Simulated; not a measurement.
TaCuN2:

```
Ta Cu N
1.0
     1.56800    0.90529    5.81267
    -1.56800    0.90529    5.81267
     0.00000   -1.81057    5.81267
Ta Cu N
1 1 2
Cartesian
  0.0000 0.0000 8.7190
  0.0000 0.0000 0.0000
  0.0000 0.0000 15.3629
  0.0000 0.0000 2.0751
```

Base run:

- Program: an electronic-structure code
- Functional: PBEsol
- Potentials or basis: built-in PAW
- Cutoff: 420 eV
- Density cutoff: 1680 eV
- k mesh: 10 × 10 × 10
- Occupations: fermi-dirac, width 0.05 eV
- Spin: no spin polarisation
- Hubbard terms: Cu d U = 2 eV, Ta d U = 2 eV

Its results: band gap on the k mesh 1.08 eV, indirect (least direct gap 1.81 eV); pressure 19.4 GPa; largest force 6.326 eV/Å.

Problem. After a change of settings the same cell gave: band gap on the k mesh 1.15 eV, indirect (least direct gap 1.85 eV); pressure 20.4 GPa; largest force 6.285 eV/Å. Which change was it?
A. functional from PBEsol to LDA; hubbard terms from Cu d U = 2 eV, Ta d U = 2 eV to none; hubbard projectors from ortho-atomic (the default) to none
B. hubbard terms from Cu d U = 2 eV, Ta d U = 2 eV to Cu d U = 3 eV, Ta d U = 3 eV
C. hubbard terms from Cu d U = 2 eV, Ta d U = 2 eV to none; hubbard projectors from ortho-atomic (the default) to none
D. hubbard terms from Cu d U = 2 eV, Ta d U = 2 eV to Cu d U = 1 eV, Ta d U = 1 eV

Solution. B.

Caveats: the k mesh misses the band edges, so the gap on the mesh is wider than the one along the path; spin-orbit coupling is left out, which moves the levels of the heavy elements; the PAW data sets come from PBE, with cores solved anew for the run's functional, which leaves a small shift of forces and pressure; forces of over 1 eV/Å show positions far from the minimum, so gaps and moduli don't describe the material at rest.

Not every run made on this cell is shown here.

Wall time of the runs with 4 atoms in the input: PBEsol band structure, 9.4 s on 2 threads of Arm Neoverse V1; LDA band structure, 11 s on one thread of Intel Xeon at 2.3 GHz; PBEsol+U band structure (7 runs), 11 to 13 s each on 2 threads of Arm Neoverse V1. Launch command of the longest: `dft run input.yaml --threads 2 --pin off --max-ram 5632MiB --backend cpu --events-out ev --progress --plain --runs-dir out`. Each time covers all that its run computed. The hosts were shared, so the times are rough. The program was a development build.
